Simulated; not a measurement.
# (Ti,Hf) mixing in the structure of TiCo$_{2}$

Computed with DFT PBEsol, scalar-relativistic, plane waves, PAW. (420 eV cutoff, 8×8×6 k-mesh, Gaussian smearing of 0.10 eV, no spin polarisation)

Starting point, cell and atoms relaxed:

```
Ti Co
1.0
     3.27632    3.27632    0.00000
    -3.27632    3.27632    0.00000
     0.00000    0.00000    6.55264
Ti Co
4 8
Direct
  0.00000 0.00000 0.50000
  0.50000 0.50000 0.00000
  0.50000 0.00000 0.75000
  0.00000 0.50000 0.25000
  0.25000 0.00000 0.12500
  0.75000 0.50000 0.62500
  0.50000 0.25000 0.37500
  0.00000 0.75000 0.87500
  0.75000 0.00000 0.12500
  0.25000 0.50000 0.62500
  0.50000 0.75000 0.37500
  0.00000 0.25000 0.87500
```

Hf takes some of the 4 Ti sites (atoms counted from 1 in the order above); cell and atoms are relaxed within the symmetry of each ordered start. The mixing energy is per mixed site over the two end members in this structure and cell, which needn't be the stable phases, so a gain doesn't show that the mixture is stable. These are small ordered cells, not random alloys.

Spin–orbit coupling is left out, which can shift energies with elements as heavy as these.

(1) Give the relaxed cell with Hf on sites 2 3.

Results:

(1)
```xyz
12
Lattice="3.3289 3.3289 0.0000 -3.3353 3.3353 0.0000 0.0000 0.0000 6.6692" Properties=species:S:1:pos:R:3 pbc="T T T"
Ti    0.0000    0.0000    3.2591
Hf   -0.0032    3.3321    0.0609
Hf    1.6644    1.6644    4.9411
Ti   -1.6677    1.6677    1.7428
Co    0.8134    0.8134    0.8663
Co    0.8478    4.1831    4.1356
Co    0.8306    2.4983    2.5010
Co   -2.5015    2.5015    5.8356
Co    2.5155    2.5155    0.8663
Co   -0.8543    2.4811    4.1356
Co   -0.8371    4.1659    2.5010
Co   -0.8338    0.8338    5.8356
```
Mixing energy -3.9 meV/site, space group Pmma (51).

Cost: 6 runs of about 73 core-minutes in all, on Arm Neoverse V2 (shared hosts).